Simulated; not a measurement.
Strain response of CaCuGe

Computed with an electronic-structure code, DFT PBE, scalar-relativistic, plane waves, PAW. Run with 420 eV cutoff, 12×12×12 k-mesh, Gaussian smearing of 0.10 eV, no spin polarisation.

Starting point, cell and atoms relaxed:

```
Ca Cu Ge
1.0
     4.31342    0.00000    0.00000
    -2.15671    3.73553    0.00000
     0.00000    0.00000    3.76913
Ca Cu Ge
1 1 1
Direct
  0.66667 0.33333 0.00000
  0.00000 0.00000 0.50000
  0.33333 0.66667 0.50000
```

Deformation: biaxial strain in the a-b plane, with the length and tilt of c and the atoms relaxed, all within the symmetry that the strain leaves. Energies are extrapolated to zero smearing. Stress is positive in compression, on the Cartesian axes of the cell above.

Strains computed: -2.0, +2.0 %.

Problem. At which strain does the energy stand 6.2 meV/atom over the relaxed crystal with σxx = 2.29, σyy = 2.29, σzz = 0.01 GPa?

Solution. -2.0 %.

Wall times with 3 atoms in the input, where recorded: PBE single point, 25 s; PBE cell relaxation (2 runs), 2.6 to 2.8 min each. They ran on one thread (processor not recorded). The times give a sense of scale, and aren't a controlled comparison. The program was a development build.
